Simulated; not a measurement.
**SrTl: input, output and frames of a trajectory**

Level of theory: DFT PBE, scalar-relativistic, plane waves, PAW. The runs took a 420 eV cutoff, a shifted (0.5, 0.5, 0.5 steps) 2×2×2 mesh and Fermi–Dirac smearing (0.069 eV). The mesh is coarse. Spin–orbit coupling is left out, which can shift energies with elements as heavy as these. No spin polarisation.

16 atoms, starting at 1.02 times the perfect crystal's volume (space group Pm-3m, the cell as given, not relaxed at this level); constant energy, velocities drawn at 800 K, fixed cell; 37 steps of 1.5 fs. The run is short and not equilibrated.

Self-consistency was reached.

The run took 47 s on 4 threads of AMD EPYC 9R45 (Zen 5) (shared host), peak memory 1.5 GiB.

Command:
```bash
dft run input.yaml --threads 4 --pin off --max-ram 5120MiB --backend cpu --events-out ev --progress --plain --runs-dir out
```

Input:
```yaml
crystal:
  lattice:
    - [0.0, 8.1174055299, 0.0]
    - [0.0, 0.0, 8.1174055299]
    - [8.1174055299, 0.0, 0.0]
  atoms:
    - { symbol: Sr, position: [0.0, 0.0, 0.0] }
    - { symbol: Sr, position: [0.0, 0.5, 0.0] }
    - { symbol: Sr, position: [0.5, 0.0, 0.0] }
    - { symbol: Sr, position: [0.5, 0.5, 0.0] }
    - { symbol: Sr, position: [0.0, 0.0, 0.5] }
    - { symbol: Sr, position: [0.0, 0.5, 0.5] }
    - { symbol: Sr, position: [0.5, 0.0, 0.5] }
    - { symbol: Sr, position: [0.5, 0.5, 0.5] }
    - { symbol: Tl, position: [0.25, 0.25, 0.25] }
    - { symbol: Tl, position: [0.25, 0.75, 0.25] }
    - { symbol: Tl, position: [0.75, 0.25, 0.25] }
    - { symbol: Tl, position: [0.75, 0.75, 0.25] }
    - { symbol: Tl, position: [0.25, 0.25, 0.75] }
    - { symbol: Tl, position: [0.25, 0.75, 0.75] }
    - { symbol: Tl, position: [0.75, 0.25, 0.75] }
    - { symbol: Tl, position: [0.75, 0.75, 0.75] }
basis:
  ecutwfc: 420
kpoints:
  mp_grid: { grid: [2, 2, 2], shift: [0.5, 0.5, 0.5] }
hamiltonian:
  xc: pbe
scf:
  occupations: { method: fermi_dirac, width: 0.0689 }
  lower_state_search: "off"
  convergence: { dr2_threshold: 1.0e-07 }
output:
  forces: true
  stress: true
md:
  timestep: 1.5
  n_steps: 37
  ensemble: nve
  temperature: 800.0
  initial_velocities: maxwell_boltzmann
  seed: 82806
```

Output (its end):
```
...
SCF converged after 5 iterations
Free energy (F): -119914.358506 eV
Harris-Foulkes:  -119914.358506 eV  (|F-HF|=1.28e-9)
Internal energy: -119914.353388 eV  (E = F + TS)
E sigma→0 (E₀):  -119914.355947 eV
Entropy (-TS):   -0.005118 eV (-0.320 meV/atom)
Fermi energy:    8.995301 eV
--- Per-component energies (eV) ---
  E_band       = -847.010853
  E_kinetic    = 4632.770304
  E_local      = -13029.164208  (includes V_loc(G=0)·N_el)
  E_nonlocal   = 4149.201049
  E_hartree    = 4174.563405
  E_xc         = -3229.991778
  E_vxc        = -2432.137054  (∫ρ·V_xc dr)
  E_paw        = -102876.055503  (= ΣΔE_a)
  E_vpaw       = -2516.807638  (= ΣTr[D̂ρ^β])
  E_aug_tail   = 0.000262  (compensation charges beyond the density's cutoff)
  E_ewald      = -13735.676917
  E_smearing   = -0.005118  (= −TS)
  E_closure    = 0.000000  (closes the sum)
  Σ components = -119914.358506   (vs F -119914.358506, Δ=0.00e0)
--- Forces (eV/Å), atoms counted from 1 ---
  atom   1  Sr     0.53864032     0.15996870    -0.36835475
  atom   2  Sr     0.19898939     0.27486724    -0.09880069
  atom   3  Sr     0.27794620    -0.04587206    -0.24496499
  atom   4  Sr    -0.05958113     0.32337446    -0.27034921
  atom   5  Sr    -0.25719924    -0.70623543     0.15274058
  atom   6  Sr    -0.30828453     0.31520642    -0.36214744
  atom   7  Sr    -0.60822529     0.28535385     1.04055815
  atom   8  Sr    -0.86893307    -0.04002929    -0.49435258
  atom   9  Tl     0.01381841     0.10086443     0.06391917
  atom  10  Tl    -0.06647064    -0.29073005     0.04193659
  atom  11  Tl     0.69980264    -0.03902328    -0.00887620
  atom  12  Tl     0.02519754    -0.20610605     0.21841761
  atom  13  Tl    -0.22062115     0.08864800     0.56860581
  atom  14  Tl     0.24408591    -0.30500182     0.33630142
  atom  15  Tl     0.16640372    -0.11747812    -0.48775882
  atom  16  Tl     0.22443852     0.20219126    -0.08687378
  max |Σ_I F_I| component: 7.59e-6 eV/Å
--- Stress (GPa, compression-positive) ---
        1.589018      -0.008901      -0.169158
       -0.008901       1.715357      -0.106978
       -0.169158      -0.106978       1.625766
  P = ⅓ Tr σ = 1.6434 GPa (16.434 kbar)
--- MD trajectory: 37 steps, t = 0.0 → 55.5 fs ---
  final state: T = 369.4 K   F+E_penalty+E_count = -119914.35850570 eV   E_kin = 0.716202 eV
  conserved energy: peak-to-peak 1.593e-4 eV (9.954e-6 eV/atom) over 55.5 fs
```

Frames along the run (Å, eV/Å; dE is the potential energy from the first frame):

```xyz
16
Lattice="0.000 8.117 0.000 0.000 0.000 8.117 8.117 0.000 0.000" Properties=species:S:1:pos:R:3:forces:R:3 pbc="T T T" time_fs=0.00 dE_eV=0.0000 T_K=800
Sr    0.000    0.000    0.000    0.000    0.000    0.000
Sr    0.000    0.000    4.059    0.000    0.000    0.000
Sr    0.000    4.059    0.000    0.000    0.000    0.000
Sr    0.000    4.059    4.059    0.000    0.000    0.000
Sr    4.059    0.000    0.000    0.000    0.000    0.000
Sr    4.059    0.000    4.059    0.000    0.000    0.000
Sr    4.059    4.059    0.000    0.000    0.000    0.000
Sr    4.059    4.059    4.059    0.000    0.000    0.000
Tl    2.029    2.029    2.029    0.000    0.000    0.000
Tl    2.029    2.029    6.088    0.000    0.000    0.000
Tl    2.029    6.088    2.029    0.000    0.000    0.000
Tl    2.029    6.088    6.088    0.000    0.000    0.000
Tl    6.088    2.029    2.029    0.000    0.000    0.000
Tl    6.088    2.029    6.088    0.000    0.000    0.000
Tl    6.088    6.088    2.029    0.000    0.000    0.000
Tl    6.088    6.088    6.088    0.000    0.000    0.000
16
Lattice="0.000 8.117 0.000 0.000 0.000 8.117 8.117 0.000 0.000" Properties=species:S:1:pos:R:3:forces:R:3 pbc="T T T" time_fs=4.50 dE_eV=0.0082 T_K=796
Sr   -0.019   -0.010    0.011    0.060    0.023   -0.032
Sr   -0.005   -0.008    4.063    0.026    0.024   -0.011
Sr   -0.005    4.062    0.013    0.036   -0.005   -0.016
Sr    0.014    4.048    4.067    0.003    0.025   -0.025
Sr    4.062    0.023   -0.003   -0.036   -0.075    0.028
Sr    4.061   -0.010    4.072   -0.035    0.030   -0.046
Sr    4.073    4.056   -0.034   -0.067    0.043    0.111
Sr    4.084    4.053    4.059   -0.091    0.005   -0.058
Tl    2.030    2.024    2.027    0.012    0.012    0.005
Tl    2.029    2.034    6.091   -0.014   -0.024    0.000
Tl    2.013    6.090    2.031    0.077   -0.014   -0.010
Tl    2.027    6.095    6.088    0.006   -0.019    0.016
Tl    6.095    2.028    2.016   -0.020    0.002    0.048
Tl    6.093    2.034    6.078    0.024   -0.021    0.026
Tl    6.080    6.091    2.046    0.006   -0.019   -0.035
Tl    6.089    6.082    6.087    0.013    0.013   -0.002
16
Lattice="0.000 8.117 0.000 0.000 0.000 8.117 8.117 0.000 0.000" Properties=species:S:1:pos:R:3:forces:R:3 pbc="T T T" time_fs=9.00 dE_eV=0.0326 T_K=783
Sr   -0.037   -0.021    0.021    0.118    0.044   -0.064
Sr   -0.010   -0.015    4.067    0.052    0.049   -0.021
Sr   -0.010    4.065    0.026    0.072   -0.010   -0.032
Sr    0.028    4.037    4.074    0.006    0.051   -0.050
Sr    4.065    0.046   -0.005   -0.072   -0.148    0.053
Sr    4.063   -0.020    4.085   -0.070    0.059   -0.091
Sr    4.086    4.054   -0.067   -0.132    0.084    0.220
Sr    4.110    4.047    4.060   -0.182    0.008   -0.115
Tl    2.032    2.019    2.024    0.023    0.023    0.009
Tl    2.028    2.038    6.093   -0.026   -0.049    0.000
Tl    1.996    6.093    2.034    0.150   -0.026   -0.017
Tl    2.024    6.102    6.088    0.012   -0.038    0.034
Tl    6.103    2.026    2.003   -0.041    0.006    0.098
Tl    6.098    2.039    6.067    0.048   -0.045    0.052
Tl    6.072    6.095    2.063    0.013   -0.036   -0.072
Tl    6.091    6.076    6.085    0.029    0.028   -0.004
16
Lattice="0.000 8.117 0.000 0.000 0.000 8.117 8.117 0.000 0.000" Properties=species:S:1:pos:R:3:forces:R:3 pbc="T T T" time_fs=13.50 dE_eV=0.0723 T_K=763
Sr   -0.056   -0.031    0.032    0.176    0.064   -0.096
Sr   -0.014   -0.022    4.072    0.076    0.074   -0.031
Sr   -0.015    4.068    0.039    0.106   -0.014   -0.049
Sr    0.043    4.026    4.082    0.009    0.077   -0.075
Sr    4.068    0.069   -0.008   -0.105   -0.219    0.076
Sr    4.066   -0.030    4.098   -0.105    0.088   -0.133
Sr    4.100    4.052   -0.100   -0.195    0.122    0.326
Sr    4.135    4.042    4.060   -0.270    0.009   -0.171
Tl    2.033    2.014    2.022    0.031    0.033    0.014
Tl    2.027    2.042    6.096   -0.037   -0.074    0.000
Tl    1.980    6.095    2.036    0.219   -0.034   -0.022
Tl    2.021    6.109    6.088    0.017   -0.056    0.052
Tl    6.110    2.024    1.990   -0.061    0.011    0.147
Tl    6.103    2.044    6.057    0.074   -0.070    0.078
Tl    6.064    6.098    2.080    0.021   -0.053   -0.110
Tl    6.092    6.070    6.084    0.046    0.044   -0.007
16
Lattice="0.000 8.117 0.000 0.000 0.000 8.117 8.117 0.000 0.000" Properties=species:S:1:pos:R:3:forces:R:3 pbc="T T T" time_fs=16.50 dE_eV=0.1065 T_K=745
Sr   -0.068   -0.038    0.038    0.213    0.075   -0.117
Sr   -0.017   -0.027    4.075    0.092    0.090   -0.038
Sr   -0.018    4.070    0.048    0.127   -0.017   -0.061
Sr    0.052    4.019    4.087    0.010    0.095   -0.091
Sr    4.070    0.084   -0.010   -0.127   -0.266    0.090
Sr    4.067   -0.037    4.106   -0.127    0.107   -0.160
Sr    4.108    4.051   -0.122   -0.236    0.146    0.395
Sr    4.151    4.038    4.060   -0.328    0.009   -0.207
Tl    2.033    2.011    2.020    0.035    0.039    0.018
Tl    2.027    2.045    6.098   -0.044   -0.090    0.001
Tl    1.969    6.096    2.037    0.263   -0.039   -0.024
Tl    2.019    6.114    6.089    0.019   -0.068    0.064
Tl    6.115    2.023    1.981   -0.074    0.015    0.181
Tl    6.106    2.047    6.050    0.091   -0.088    0.096
Tl    6.059    6.100    2.091    0.027   -0.063   -0.136
Tl    6.093    6.065    6.083    0.058    0.055   -0.010
16
Lattice="0.000 8.117 0.000 0.000 0.000 8.117 8.117 0.000 0.000" Properties=species:S:1:pos:R:3:forces:R:3 pbc="T T T" time_fs=21.00 dE_eV=0.1685 T_K=713
Sr   -0.085   -0.048    0.048    0.266    0.091   -0.149
Sr   -0.022   -0.034    4.079    0.113    0.114   -0.047
Sr   -0.022    4.073    0.061    0.158   -0.020   -0.079
Sr    0.066    4.008    4.095    0.011    0.122   -0.116
Sr    4.072    0.106   -0.012   -0.156   -0.332    0.109
Sr    4.069   -0.046    4.119   -0.160    0.135   -0.197
Sr    4.121    4.049   -0.154   -0.295    0.178    0.494
Sr    4.175    4.032    4.060   -0.411    0.008   -0.259
Tl    2.035    2.006    2.018    0.039    0.048    0.023
Tl    2.026    2.049    6.101   -0.052   -0.115    0.002
Tl    1.953    6.098    2.039    0.326   -0.044   -0.026
Tl    2.017    6.121    6.089    0.023   -0.086    0.083
Tl    6.122    2.021    1.969   -0.093    0.022    0.230
Tl    6.112    2.052    6.039    0.117   -0.115    0.123
Tl    6.051    6.104    2.107    0.037   -0.077   -0.176
Tl    6.094    6.059    6.081    0.077    0.072   -0.015
16
Lattice="0.000 8.117 0.000 0.000 0.000 8.117 8.117 0.000 0.000" Properties=species:S:1:pos:R:3:forces:R:3 pbc="T T T" time_fs=25.50 dE_eV=0.2414 T_K=676
Sr   -0.102   -0.058    0.058    0.316    0.105   -0.181
Sr   -0.026   -0.041    4.083    0.133    0.138   -0.056
Sr   -0.026    4.076    0.074    0.186   -0.024   -0.099
Sr    0.081    3.998    4.102    0.010    0.149   -0.140
Sr    4.074    0.127   -0.014   -0.183   -0.395    0.125
Sr    4.070   -0.055    4.130   -0.190    0.162   -0.232
Sr    4.133    4.048   -0.184   -0.352    0.206    0.588
Sr    4.198    4.026    4.059   -0.491    0.005   -0.308
Tl    2.036    2.001    2.016    0.042    0.056    0.029
Tl    2.025    2.053    6.103   -0.058   -0.140    0.004
Tl    1.937    6.101    2.041    0.385   -0.048   -0.026
Tl    2.014    6.128    6.089    0.025   -0.103    0.103
Tl    6.130    2.019    1.956   -0.112    0.030    0.280
Tl    6.117    2.056    6.029    0.142   -0.144    0.150
Tl    6.044    6.107    2.124    0.049   -0.089   -0.217
Tl    6.096    6.053    6.080    0.098    0.090   -0.020
16
Lattice="0.000 8.117 0.000 0.000 0.000 8.117 8.117 0.000 0.000" Properties=species:S:1:pos:R:3:forces:R:3 pbc="T T T" time_fs=30.00 dE_eV=0.3231 T_K=633
Sr   -0.118   -0.068    0.067    0.362    0.117   -0.212
Sr   -0.030   -0.048    4.087    0.151    0.161   -0.065
Sr   -0.030    4.078    0.086    0.211   -0.027   -0.119
Sr    0.095    3.988    4.109    0.007    0.177   -0.164
Sr    4.076    0.147   -0.016   -0.206   -0.454    0.137
Sr    4.071   -0.064    4.142   -0.218    0.189   -0.262
Sr    4.144    4.047   -0.213   -0.404    0.230    0.677
Sr    4.220    4.021    4.058   -0.565    0.001   -0.353
Tl    2.037    1.997    2.013    0.042    0.064    0.034
Tl    2.024    2.057    6.106   -0.063   -0.164    0.007
Tl    1.922    6.103    2.043    0.441   -0.050   -0.026
Tl    2.012    6.134    6.090    0.027   -0.120    0.122
Tl    6.137    2.018    1.944   -0.130    0.039    0.328
Tl    6.122    2.061    6.019    0.165   -0.173    0.177
Tl    6.036    6.110    2.140    0.062   -0.099   -0.257
Tl    6.097    6.047    6.078    0.119    0.108   -0.027
16
Lattice="0.000 8.117 0.000 0.000 0.000 8.117 8.117 0.000 0.000" Properties=species:S:1:pos:R:3:forces:R:3 pbc="T T T" time_fs=34.50 dE_eV=0.4112 T_K=588
Sr   -0.134   -0.077    0.076    0.405    0.128   -0.243
Sr   -0.033   -0.054    4.091    0.166    0.184   -0.072
Sr   -0.033    4.081    0.098    0.232   -0.030   -0.139
Sr    0.109    3.978    4.115    0.002    0.204   -0.186
Sr    4.077    0.166   -0.017   -0.226   -0.510    0.147
Sr    4.071   -0.073    4.153   -0.243    0.214   -0.289
Sr    4.154    4.047   -0.241   -0.453    0.250    0.760
Sr    4.241    4.015    4.055   -0.634   -0.004   -0.393
Tl    2.038    1.992    2.011    0.041    0.072    0.040
Tl    2.023    2.061    6.109   -0.067   -0.188    0.011
Tl    1.907    6.105    2.045    0.493   -0.050   -0.024
Tl    2.009    6.141    6.090    0.028   -0.137    0.141
Tl    6.144    2.016    1.932   -0.148    0.048    0.376
Tl    6.128    2.065    6.009    0.187   -0.201    0.205
Tl    6.028    6.113    2.156    0.077   -0.107   -0.299
Tl    6.099    6.042    6.077    0.140    0.127   -0.035
16
Lattice="0.000 8.117 0.000 0.000 0.000 8.117 8.117 0.000 0.000" Properties=species:S:1:pos:R:3:forces:R:3 pbc="T T T" time_fs=39.00 dE_eV=0.5033 T_K=540
Sr   -0.148   -0.086    0.084    0.442    0.137   -0.272
Sr   -0.037   -0.060    4.094    0.179    0.205   -0.079
Sr   -0.035    4.084    0.110    0.249   -0.033   -0.161
Sr    0.124    3.969    4.121   -0.006    0.231   -0.207
Sr    4.078    0.184   -0.018   -0.241   -0.560    0.153
Sr    4.071   -0.081    4.163   -0.264    0.239   -0.312
Sr    4.164    4.047   -0.267   -0.497    0.266    0.835
Sr    4.260    4.010    4.052   -0.697   -0.010   -0.428
Tl    2.040    1.987    2.009    0.038    0.079    0.045
Tl    2.022    2.065    6.111   -0.069   -0.211    0.016
Tl    1.893    6.107    2.047    0.542   -0.049   -0.021
Tl    2.006    6.147    6.091    0.028   -0.153    0.159
Tl    6.151    2.014    1.920   -0.165    0.058    0.422
Tl    6.134    2.069    6.000    0.206   -0.228    0.233
Tl    6.020    6.116    2.171    0.093   -0.113   -0.340
Tl    6.101    6.036    6.075    0.161    0.145   -0.044
16
Lattice="0.000 8.117 0.000 0.000 0.000 8.117 8.117 0.000 0.000" Properties=species:S:1:pos:R:3:forces:R:3 pbc="T T T" time_fs=42.00 dE_eV=0.5656 T_K=508
Sr   -0.158   -0.092    0.090    0.465    0.142   -0.291
Sr   -0.038   -0.063    4.097    0.185    0.219   -0.083
Sr   -0.037    4.086    0.118    0.259   -0.035   -0.176
Sr    0.133    3.963    4.125   -0.013    0.249   -0.221
Sr    4.078    0.195   -0.019   -0.249   -0.592    0.156
Sr    4.071   -0.086    4.169   -0.276    0.254   -0.325
Sr    4.169    4.048   -0.284   -0.523    0.274    0.881
Sr    4.272    4.006    4.049   -0.736   -0.015   -0.447
Tl    2.040    1.984    2.007    0.035    0.083    0.049
Tl    2.021    2.067    6.113   -0.069   -0.227    0.020
Tl    1.883    6.108    2.048    0.574   -0.048   -0.019
Tl    2.005    6.152    6.091    0.028   -0.163    0.171
Tl    6.155    2.013    1.913   -0.176    0.064    0.451
Tl    6.138    2.072    5.993    0.217   -0.245    0.252
Tl    6.015    6.117    2.181    0.105   -0.116   -0.367
Tl    6.102    6.032    6.074    0.174    0.157   -0.051
16
Lattice="0.000 8.117 0.000 0.000 0.000 8.117 8.117 0.000 0.000" Properties=species:S:1:pos:R:3:forces:R:3 pbc="T T T" time_fs=46.50 dE_eV=0.6587 T_K=460
Sr   -0.171   -0.100    0.097    0.495    0.149   -0.319
Sr   -0.041   -0.068    4.100    0.193    0.239   -0.089
Sr   -0.038    4.088    0.129    0.269   -0.038   -0.198
Sr    0.147    3.955    4.131   -0.026    0.275   -0.239
Sr    4.078    0.211   -0.019   -0.256   -0.635    0.158
Sr    4.070   -0.093    4.178   -0.291    0.276   -0.341
Sr    4.177    4.049   -0.306   -0.558    0.282    0.943
Sr    4.289    4.000    4.044   -0.788   -0.023   -0.471
Tl    2.042    1.980    2.005    0.029    0.089    0.054
Tl    2.020    2.070    6.116   -0.069   -0.249    0.027
Tl    1.870    6.110    2.050    0.618   -0.046   -0.016
Tl    2.002    6.158    6.092    0.028   -0.178    0.188
Tl    6.162    2.012    1.902   -0.191    0.073    0.493
Tl    6.144    2.076    5.984    0.231   -0.269    0.280
Tl    6.008    6.120    2.196    0.124   -0.119   -0.408
Tl    6.104    6.027    6.073    0.193    0.174   -0.062
16
Lattice="0.000 8.117 0.000 0.000 0.000 8.117 8.117 0.000 0.000" Properties=species:S:1:pos:R:3:forces:R:3 pbc="T T T" time_fs=51.00 dE_eV=0.7492 T_K=414
Sr   -0.182   -0.109    0.103    0.519    0.155   -0.345
Sr   -0.043   -0.073    4.103    0.197    0.258   -0.094
Sr   -0.039    4.091    0.140    0.276   -0.042   -0.222
Sr    0.162    3.947    4.135   -0.041    0.300   -0.256
Sr    4.077    0.226   -0.019   -0.259   -0.673    0.156
Sr    4.068   -0.099    4.186   -0.302    0.297   -0.354
Sr    4.183    4.051   -0.327   -0.586    0.286    0.996
Sr    4.304    3.994    4.038   -0.832   -0.031   -0.486
Tl    2.043    1.975    2.003    0.022    0.095    0.059
Tl    2.019    2.073    6.119   -0.068   -0.270    0.034
Tl    1.857    6.112    2.052    0.660   -0.043   -0.012
Tl    2.000    6.164    6.093    0.027   -0.192    0.204
Tl    6.168    2.010    1.891   -0.206    0.081    0.533
Tl    6.150    2.079    5.975    0.240   -0.289    0.308
Tl    6.001    6.123    2.211    0.144   -0.119   -0.448
Tl    6.106    6.021    6.071    0.210    0.189   -0.074
16
Lattice="0.000 8.117 0.000 0.000 0.000 8.117 8.117 0.000 0.000" Properties=species:S:1:pos:R:3:forces:R:3 pbc="T T T" time_fs=55.50 dE_eV=0.8351 T_K=369
Sr   -0.193   -0.117    0.109    0.539    0.160   -0.368
Sr   -0.045   -0.077    4.106    0.199    0.275   -0.099
Sr   -0.040    4.093    0.150    0.278   -0.046   -0.245
Sr    0.176    3.941    4.140   -0.060    0.323   -0.270
Sr    4.076    0.239   -0.019   -0.257   -0.706    0.153
Sr    4.066   -0.105    4.194   -0.308    0.315   -0.362
Sr    4.188    4.053   -0.346   -0.608    0.285    1.041
Sr    4.317    3.988    4.031   -0.869   -0.040   -0.494
Tl    2.045    1.971    2.001    0.014    0.101    0.064
Tl    2.017    2.076    6.121   -0.066   -0.291    0.042
Tl    1.845    6.114    2.054    0.700   -0.039   -0.009
Tl    1.997    6.170    6.095    0.025   -0.206    0.218
Tl    6.174    2.009    1.882   -0.221    0.089    0.569
Tl    6.157    2.082    5.967    0.244   -0.305    0.336
Tl    5.993    6.125    2.225    0.166   -0.117   -0.488
Tl    6.109    6.016    6.069    0.224    0.202   -0.087
```